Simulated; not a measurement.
## BaAu₂: enthalpy against pressure

BaAu₂, P6/mmm, a = 4.838 Å, c = 4.202 Å. The structure is a COD entry; whether it is the stable form wasn't checked. The program: r2SCAN, PAW, 500 eV, Γ-centred 12×12×10 mesh on 3 atoms, Gaussian smearing 0.10 eV; no spin polarisation. Cell and atoms are relaxed at each pressure, and no other structure is tried, so the rows at high pressure may lie past a change of phase. y is the enthalpy over the state at zero pressure; there V0 = 28.388 Å³/atom. The pressures are the targets, met within 0.03 GPa.

```
P (GPa) y (eV/atom)
   -3.0      -0.5509
    0.0       0.0000
    3.0       0.5152
    8.0            ?
   15.0       2.3425
   30.0       4.3096
   60.0       7.7668
```

Problem. Fit y = c1 P + c2 P² + c3 P³ to the other rows, say what c1 and c2 mean, and predict the missing value.

Solution. Least squares on the rows shown. y = 0.17451 P − 0.0013160 P² + 9.4159×10⁻⁶ P³. Since dH/dP = V, c1 is V0: 0.17451 eV/GPa × 160.2 = 27.957 Å³ against 28.388; c2 = −V0/(2B0) gives B0 = 66 GPa, where a Birch–Murnaghan fit to the volumes of the same runs (not shown) gives 44 GPa: a cubic over this range folds the higher terms into c2. Above P = −c2/(3 c3) = 47 GPa the cubic's slope, the volume, would rise with pressure, so the form fails there. At P = 8.0 the fit asked for gives 1.3167 eV/atom. The run gave 1.3147 eV/atom, so the fit is 0.0020 eV/atom too high, within the rms miss on the fitted rows (0.0087 eV/atom).

The mesh isn't the same in all rows (12×12×10, 12×12×12, 12×12×14). Spin–orbit coupling is left out, which can shift energies with elements as heavy as these.

Time and hardware: 7 of the runs behind this (inputs of 3 atoms) took 3.1 to 4.6 min of wall time each (median 3.4 min), on one thread of Arm Neoverse V1 or Arm Neoverse V2. For example: r2SCAN cell relaxation, 3.1 min. Launch command: `dft run input.yaml --threads 1 --pin off --max-ram 2560MiB --backend cpu --events-out ev --progress --plain --runs-dir out`. The hosts were shared with other jobs. The program was a development build.
